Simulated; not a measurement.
The system is BaCo2As2.

```
Ba As Co
1.0
    -2.00097    2.00097    6.19561
     2.00097   -2.00097    6.19561
     2.00097    2.00097   -6.19561
Ba As Co
1 2 2
Cartesian
  0.0000 0.0000 0.0000
  0.0000 0.0000 4.2492
  0.0000 0.0000 8.1420
  2.0010 0.0000 3.0978
  0.0000 2.0010 3.0978
```

The cell is a database's computed one.

Base run:

| Property | Result |
| --- | --- |
| Program | unnamed code |
| Functional | PBE |
| Potentials or basis | built-in PAW |
| Cutoff | 420 eV (not typed: the program's choice for these potentials) |
| k mesh | 7 × 7 × 7 |
| Occupations | fermi-dirac, width 0.05 eV |
| Spin | non-collinear spin, ferromagnetic start, spin-orbit coupling |
| Starting moments | [[0.0, 0.0, 0.0], [0.0, 0.0, 0.0], [0.0, 0.0, 0.0], [0.0, 0.0, 2.0], [0.0, 0.0, 2.0]] μB |

Its results: band gap on the k mesh none (metal or under the smearing width); pressure 1.2 GPa; net moment 1.06 μB per cell; largest force 0.581 eV/Å.

Problem. The run is repeated on the same cell with these changes: functional from PBE to LDA. What comes out?

Solution. Band gap on the k mesh none (metal or under the smearing width); pressure -6.2 GPa; net moment 0.94 μB per cell; largest force 0.019 eV/Å.

LDA binds more tightly than PBE, so the same cell stands under less pressure.

Caveats: the thresholds are loose for stress; the PAW data sets come from PBE, with cores solved anew for the run's functional, which leaves a small shift of forces and pressure (some runs).

Wall-clock times with 5 atoms in the input: PBE band structure with spin-orbit coupling, 98 s on 2 threads of AMD EPYC 9R45 (Zen 5); LDA band structure with spin-orbit coupling, 3.5 min on 2 threads of Intel Xeon Platinum 8375C (Ice Lake). This isn't a like-for-like benchmark. The hosts were shared with other jobs. The program was a development build.
